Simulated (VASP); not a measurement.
A run of VASP 6.6.1 is set up as follows.

Contents of INCAR:

```
PREC     = Accurate       # precision mode
ENCUT    = 520            # plane-wave cutoff, eV
EDIFF    = 1E-6           # SCF threshold, eV
ISMEAR   = 0              # smearing method
SIGMA    = 0.01           # smearing width, eV
LREAL    = False          # projectors in reciprocal space
LASPH    = True           # aspherical terms in the spheres
NELM     = 100            # most SCF steps
ALGO     = Fast           # electronic algorithm
ISIF     = 2              # what is computed and relaxed
LWAVE    = False          # write WAVECAR
LCHARG   = False          # write CHGCAR
GGA      = PE             # functional
NBANDS   = 11             # bands
```

File KPOINTS:

```
regular mesh
0
Gamma
  6 6 6
```

Contents of POSCAR:

```
BeS
1.0
   -0.0036014933      2.4357515413      2.4429465637
    2.4357515413     -0.0036014933      2.4429465637
    2.4249947218      2.4249947218      0.0071553263
Be S
1 1
Direct
   -0.0004121176     -0.0004121176      0.0008255746
    0.2504121176      0.2504121176      0.2491744254
```

Potentials or basis: VASP PAW PBE potentials, release 64 (Be, S).

Run with:

```bash
$ cat potpaw_PBE.64/Be/POTCAR potpaw_PBE.64/S/POTCAR > POTCAR
$ mpirun -np 1 vasp_std > vasp.out
```

**Question.** Predict the band gap on the k mesh.

**Answer.** 3.09 eV, indirect (least direct gap 5.60 eV).

**Question.** Estimate the pressure.

**Answer.** 0.4 GPa.

**Question.** Estimate the largest force.

**Answer.** 0.010 eV/Å.

Forces in eV/Å, atoms in the order of the input:
```
Be  -0.004 -0.004  0.008
S    0.004  0.004 -0.008
```

A k mesh can miss the band edges.

The PBE single point behind this (2 atoms in its input) took 19 s on one MPI rank of Intel Xeon Platinum 8488C (Sapphire Rapids). The host was shared with other jobs.
